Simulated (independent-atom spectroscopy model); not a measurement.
# Microprobe k-ratios of NaHg

Material: NaHg, density 7.349 g/cm³ (from a cell in the Crystallography Open Database). k-ratios are calculated against notional pure-element standards by Monte Carlo with 8000 tracks; absorption is included, secondary fluorescence is not, and H to Be give no line.

Input settings:

```yaml
task: "epma"
elements: ["Na", "Hg"]
counts: [1, 1]
density: 7.349   # g/cm^3
beam_energy: 10.0   # keV
take_off_angle: 40   # deg
```

Beam 10 keV at normal incidence, take-off angle 40°.

```csv
line,mass share (%),k-ratio,k / mass fraction,escaping fraction,mean depth (nm)
Na Kα,10.3,0.0918,0.89,0.57,140
Hg Mα,89.7,0.831,0.93,0.87,130
```

Run: 0.23 s of CPU time on 1 thread of Intel(R) Xeon(R) Processor @ 2.60GHz (shared host), peak memory 0.87 GiB. The time includes the standards where they had not yet been cached.
